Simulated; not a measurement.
The system is NaGdSe2.

```
Gd Se Na
1.0
     2.08535    1.20398    6.91235
    -2.08535    1.20398    6.91235
     0.00000   -2.40796    6.91235
Gd Se Na
1 2 1
Cartesian
  0.0000 0.0000 0.0000
  0.0000 0.0000 5.2976
  0.0000 0.0000 15.4394
  0.0000 0.0000 10.3685
```

The cell comes from a database or a generator and needn't be the stable form of this composition.

| Property | Result |
| --- | --- |
| Program | unnamed code |
| Task | single point |
| Functional | PBE |
| Potentials or basis | built-in PAW |
| Cutoff | 420 eV (not typed: the program's choice for these potentials) |
| k mesh | 8 × 8 × 8 |
| Occupations | fermi-dirac, width 0.05 eV |
| Spin | collinear spin, ferromagnetic start |
| Starting moments | [7.0, 0.0, 0.0, 0.0] μB |

On this cell: pressure 0.8 GPa; largest force 0.010 eV/Å; net moment 7.00 μB per cell; site moments Gd +6.91; Se -0.01; Na -0.00 μB; band gap on the k mesh 1.29 eV, indirect (least direct gap 1.30 eV).

The same run follows on a disturbed copy (atoms moved at random, drawn with an rms of 0.05 Å):

```
Gd Se Na
1.0
     2.08535    1.20398    6.91235
    -2.08535    1.20398    6.91235
     0.00000   -2.40796    6.91235
Gd Se Na
1 2 1
Direct
  0.00016 0.00541 0.99216
  0.25919 0.25810 0.25580
  0.73108 0.76230 0.73931
  0.49940 0.49659 0.50365
```

Problem. What changes?

Solution. The energy moves by +4.3 meV/atom; pressure 1.3 GPa; largest force 0.340 eV/Å; net moment 7.00 μB per cell; site moments Gd +6.90; Se -0.01, -0.00; Na -0.00 μB; band gap on the k mesh 1.33 eV, indirect (least direct gap 1.35 eV).

Forces in eV/Å, atoms in the order of the input:
```
Gd  -0.071 -0.070  0.287
Se  -0.095  0.046 -0.323
Se   0.212 -0.009  0.048
Na  -0.047  0.034 -0.013
```

Stress tensor (GPa, compression positive):
```
 1.21  0.21  0.50
 0.21  1.30 -0.07
 0.50 -0.07  1.39
```

Caveats: spin-orbit coupling is left out, which moves the levels of the heavy elements; a cell with one magnetic atom can't hold antiferromagnetic order, which such compounds often take; without U or exact exchange the f levels are misplaced, which can shift volumes.

A k mesh can miss the band edges.

Of two timed runs behind this (PBE single point; inputs of 4 atoms), the shorter took 23 s of wall time and the longer 2.7 min, on 2 threads of Arm Neoverse V1. Launch command: `dft run input.yaml --threads 2 --pin off --max-ram 5120MiB --backend cpu --events-out ev --progress --plain --runs-dir out`. The hosts were shared, so the times are rough. The program was a development build.
